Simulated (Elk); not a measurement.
# Bi2Te3 (Tellurobismuthite) (R-3m) in Elk: a series of runs, part 3 of 3

Elk 11.2.3 (patched build).

## (4) Band structure, PBE

Input file elk.in:

```
tasks
  0
  21

xctype
  20

rgkmax
  8.0

gmaxvr
  14.0

lmaxapw
  10

lmaxo
  10

nrmtscf
  1.5

nempty
  8

epspot
  1e-06

epsengy
  1e-05

maxscl
  120

stype
  3

swidth
  0.001837466

tforce
  .true.

plot1d
  3 80
  0.0 0.0 0.0
  0.5 0.0 0.0
  0.5 0.1770083925 -0.1770083925

sppath
  './'

avec
  4.14416939130 2.39263731357 19.21032587430
  -4.14416939130 2.39263731357 19.21032587430
  0.00000000000 -4.78527462734 19.21032587430

atoms
  2
  'Bi.in'
  2
  0.6000000000 0.6000000000 0.6000000000   0.000 0.000 0.000
  0.4000000000 0.4000000000 0.4000000000   0.000 0.000 0.000
  'Te.in'
  3
  0.7905000000 0.7905000000 0.7905000000   0.000 0.000 0.000
  0.2095000000 0.2095000000 0.2095000000   0.000 0.000 0.000
  0.0000000000 0.0000000000 0.0000000000   0.000 0.000 0.000

ngridk
  7 7 7
```

Input file Bi.in:

```
 'Bi'                                       : spsymb
 'bismuth'                                  : spname
  -83.0000                                  : spzn
   380947.9285                              : spmass
  0.219529E-06    2.8000    49.7254    700    : rminsp, rmt, rmaxsp, nrmt
  24                                        : nstsp
   1   0   1   2.00000  T                   : nsp, lsp, ksp, occsp, spcore
   2   0   1   2.00000  T
   2   1   1   2.00000  T
   2   1   2   4.00000  T
   3   0   1   2.00000  T
   3   1   1   2.00000  T
   3   1   2   4.00000  T
   3   2   2   4.00000  T
   3   2   3   6.00000  T
   4   0   1   2.00000  T
   4   1   1   2.00000  T
   4   1   2   4.00000  T
   4   2   2   4.00000  T
   4   2   3   6.00000  T
   4   3   3   6.00000  T
   4   3   4   8.00000  T
   5   0   1   2.00000  T
   5   1   1   2.00000  T
   5   1   2   4.00000  T
   5   2   2   4.00000  F
   5   2   3   6.00000  F
   6   0   1   2.00000  F
   6   1   1   1.00000  F
   6   1   2   2.00000  F
   1                                        : apword
    0.1500   0  F                           : apwe0, apwdm, apwve
   0                                        : nlx
   5                                        : nlorb
   0   2                                    : lorbl, lorbord
    0.1500   0  F                           : lorbe0, lorbdm, lorbve
    0.1500   1  F
   1   2                                    : lorbl, lorbord
    0.1500   0  F                           : lorbe0, lorbdm, lorbve
    0.1500   1  F
   2   2                                    : lorbl, lorbord
    0.1500   0  F                           : lorbe0, lorbdm, lorbve
    0.1500   1  F
   2   2                                    : lorbl, lorbord
    0.1500   0  F                           : lorbe0, lorbdm, lorbve
   -0.9498   0  T
   0   2                                    : lorbl, lorbord
    0.1500   0  F                           : lorbe0, lorbdm, lorbve
   -0.5393   0  T
```

Input file Te.in:

```
 'Te'                                       : spsymb
 'tellurium'                                : spname
  -52.0000                                  : spzn
   232600.5708                              : spmass
  0.277350E-06    2.6000    40.9670    600    : rminsp, rmt, rmaxsp, nrmt
  17                                        : nstsp
   1   0   1   2.00000  T                   : nsp, lsp, ksp, occsp, spcore
   2   0   1   2.00000  T
   2   1   1   2.00000  T
   2   1   2   4.00000  T
   3   0   1   2.00000  T
   3   1   1   2.00000  T
   3   1   2   4.00000  T
   3   2   2   4.00000  T
   3   2   3   6.00000  T
   4   0   1   2.00000  T
   4   1   1   2.00000  T
   4   1   2   4.00000  T
   4   2   2   4.00000  F
   4   2   3   6.00000  F
   5   0   1   2.00000  F
   5   1   1   2.00000  F
   5   1   2   2.00000  F
   1                                        : apword
    0.1500   0  F                           : apwe0, apwdm, apwve
   0                                        : nlx
   5                                        : nlorb
   0   2                                    : lorbl, lorbord
    0.1500   0  F                           : lorbe0, lorbdm, lorbve
    0.1500   1  F
   1   2                                    : lorbl, lorbord
    0.1500   0  F                           : lorbe0, lorbdm, lorbve
    0.1500   1  F
   2   2                                    : lorbl, lorbord
    0.1500   0  F                           : lorbe0, lorbdm, lorbve
    0.1500   1  F
   2   2                                    : lorbl, lorbord
    0.1500   0  F                           : lorbe0, lorbdm, lorbve
   -1.5022   0  T
   0   2                                    : lorbl, lorbord
    0.1500   0  F                           : lorbe0, lorbdm, lorbve
   -0.5594   0  T
```

Potentials or basis: APW+lo.

On the command line:

```
$ OMP_NUM_THREADS=8 elk
```

INFO.OUT:

```text
┌─────────────────────────┐
│ Elk code version 11.2.3 │
└─────────────────────────┘

All units are atomic (Hartree, Bohr, etc.)

┌─────────────────────────────────────────────────┐
│ Ground-state run starting from atomic densities │
└─────────────────────────────────────────────────┘

Lattice vectors :
   4.144169391       2.392637314       19.21032587
  -4.144169391       2.392637314       19.21032587
   0.000000000      -4.785274627       19.21032587

Reciprocal lattice vectors :
  0.7580753480      0.4376750062      0.1090244443
 -0.7580753480      0.4376750062      0.1090244443
 -0.8116614633E-17 -0.8753500125      0.1090244443

Unit cell volume      :    1142.879263
Brillouin zone volume :   0.2170397360

Muffin-tin inner radius fraction :   0.1000000000E-01

Nuclei treated as point charges

Species : 1 (Bi)
 parameters loaded from : Bi.in
[... 287 lines left out ...]
 total charge                :    322.0000000
 error                       :   0.2526077295E-02

┌──────────────────────────────┐
│ Self-consistent loop stopped │
└──────────────────────────────┘

Warning : core states of species 1 leak from the muffin-tin :   0.6666501953E-03

Warning : core states of species 2 leak from the muffin-tin :   0.3988264551E-03

Wrote STATE.OUT

Warning : forces can be off the total's slope at a low rgkmax or by a GGA

Forces :
 species :    1 (Bi)
  atom :    1
   Hellmann-Feynman          :     0.00000000   -0.00000000    0.19455033
   IBS                       :    -0.00000000    0.00000000   -0.19452061
   total force               :     0.00000000   -0.00000000    0.00002972
   total magnitude           :     0.00002972
  atom :    2
   Hellmann-Feynman          :    -0.00000000    0.00000000   -0.19455033
   IBS                       :     0.00000000   -0.00000000    0.19452061
   total force               :    -0.00000000    0.00000000   -0.00002972
   total magnitude           :     0.00002972
 species :    2 (Te)
  atom :    1
   Hellmann-Feynman          :     0.00000000   -0.00000000    0.53693275
   IBS                       :    -0.00000000    0.00000000   -0.53689160
   total force               :     0.00000000   -0.00000000    0.00004115
   total magnitude           :     0.00004115
  atom :    2
   Hellmann-Feynman          :    -0.00000000    0.00000000   -0.53693275
   IBS                       :     0.00000000   -0.00000000    0.53689160
   total force               :    -0.00000000    0.00000000   -0.00004115
   total magnitude           :     0.00004115
  atom :    3
   Hellmann-Feynman          :     0.00000000    0.00000000    0.00000000
   IBS                       :     0.00000000    0.00000000   -0.00000000
   total force               :     0.00000000    0.00000000    0.00000000
   total magnitude           :     0.00000000
```

BANDLINES.OUT:

```text
0.000000000      -2.415500920
   0.000000000       1.832069808

  0.4410566783      -2.415500920
  0.4410566783       1.832069808

  0.7094280758      -2.415500920
  0.7094280758       1.832069808
```

Wall time 78 s (8 threads of Intel Xeon 6975P-C (Granite Rapids), shared host); peak memory 1.2 GiB.

What came out:

| Property | Result |
| --- | --- |
| Free energy | -1729389.2473 eV |
| Band gap on the k mesh | 0.28 eV, direct |
| Band gap along the path | 0.28 eV, direct |

Forces on the atoms (eV/Å):
```
Bi   0.000  0.000  0.002
Bi   0.000  0.000 -0.002
Te   0.000  0.000  0.002
Te   0.000  0.000 -0.002
Te   0.000  0.000  0.000
```

Levels at the corners of the path, in eV from the valence-band top:
```
point  band 35  band 36  band 37  band 38  band 39  band 40  band 41  band 42  band 43  band 44
    Γ    -1.72    -1.72    -0.88    -0.88     0.00     0.28     0.64     0.64     1.96     2.10
    L    -3.16    -2.92    -2.42    -0.93    -0.51     0.57     1.05     2.74     2.78     3.33
   B1    -3.46    -2.57    -1.96    -0.99    -0.79     1.19     1.45     2.52     3.23     4.20
```

Caveat: spin-orbit coupling is left out, which as a rule narrows the gap of such compounds by several tenths of an eV; forces at this basis size can be off by some per cent; some core charge leaks from the spheres.

## (5) Band structure, TB-mBJ

Changes to elk.in since step 4:

```diff
@@ -5,3 +5,3 @@
 xctype
-  20
+  100 208 12
 
@@ -25,5 +25,2 @@
 
-epspot
-  1e-06
-
 epsengy
@@ -40,3 +37,9 @@
 
-tforce
+mixtype
+  1
+
+beta0
+  0.15
+
+metagga
   .true.
```

Bi.in is that of step 4.

Te.in is that of step 4.

On the command line:

```
$ OMP_NUM_THREADS=8 elk
```

Wall time 19 min (8 threads of Intel Xeon 6975P-C (Granite Rapids), shared host); peak memory 3.1 GiB.

The run converged. Its results:

* Band gap on the k mesh: 0.56 eV, direct
* Band gap along the path: 0.56 eV, direct

Levels at the corners of the path, in eV from the valence-band top:
| point | band 37 | band 38 | band 39 | band 40 | band 41 | band 42 |
| --- | --- | --- | --- | --- | --- | --- |
| Γ | -1.01 | -1.01 | 0.00 | 0.56 | 0.71 | 0.71 |
| L | -2.42 | -1.06 | -0.54 | 0.77 | 1.13 | 2.82 |
| B1 | -1.98 | -1.06 | -0.83 | 1.35 | 1.53 | 2.59 |

Caveat: this is a model potential without an energy functional, so only levels have meaning; spin-orbit coupling is left out, which as a rule narrows the gap of such compounds by several tenths of an eV; some core charge leaks from the spheres.

## (6) Summary

| level | epspot | tforce | mixtype | beta0 | metagga | gap on the mesh (eV) | largest force (eV/Å) |
| --- | --- | --- | --- | --- | --- | --- | --- |
| PBEsol | 1e-06 | yes | - | - | - | 0.23 | 0.07 |
| LDA | 1e-06 | yes | - | - | - | 0.20 | 0.15 |
| PBE | 1e-06 | yes | - | - | - | 0.28 | - |
| TB-mBJ | - | - | 1 | 0.15 | yes | 0.56 | - |

Alike in all rows: task band structure; potentials or basis APW+lo; no spin polarisation; cell as given; k mesh 7 × 7 × 7; smearing fermi-dirac 0.05 eV; rgkmax 8.

On the cell as given the gap runs from 0.20 eV (LDA) to 0.56 eV (TB-mBJ).

Caveats: spin-orbit coupling is left out, which as a rule narrows the gap of such compounds by several tenths of an eV; some core charge leaks from the spheres; forces at this basis size can be off by some per cent (some runs); this is a model potential without an energy functional, so only levels have meaning (some runs).

Compare energies only between runs with the same functional and basis.

## (7) Comparison with measurements

Step 2. Measured gap of Bi2Te3: 0.17 eV (quoted in “Vacancy and Antisite-Induced Ferromagnetism in Liquid-Phase Exfoliated Bi2Te3”, 2024, arxiv:2412.10539). This calculation gives 0.23 eV (+0.06 eV). Spin-orbit coupling on Bi, Te is left out. The value is that of PBEsol, without temperature or zero-point motion.

Step 3. Against the measured gap of Bi2Te3, 0.17 eV (quoted in “Vacancy and Antisite-Induced Ferromagnetism in Liquid-Phase Exfoliated Bi2Te3”, 2024, arxiv:2412.10539), the calculated 0.20 eV is off by +0.03 eV. Spin-orbit coupling on Bi, Te is left out. The value is that of LDA, without temperature or zero-point motion.

Step 4. A measured gap of Bi2Te3 is 0.17 eV (quoted in “Vacancy and Antisite-Induced Ferromagnetism in Liquid-Phase Exfoliated Bi2Te3”, 2024, arxiv:2412.10539); the calculated 0.28 eV misses it by +0.11 eV. Spin-orbit coupling on Bi, Te is left out. The value is that of PBE, without temperature or zero-point motion.

Step 5. Against the measured gap of Bi2Te3, 0.17 eV (quoted in “Vacancy and Antisite-Induced Ferromagnetism in Liquid-Phase Exfoliated Bi2Te3”, 2024, arxiv:2412.10539), the calculated 0.56 eV is off by +0.39 eV. Spin-orbit coupling on Bi, Te is left out. The value is that of TB-mBJ, without temperature or zero-point motion.
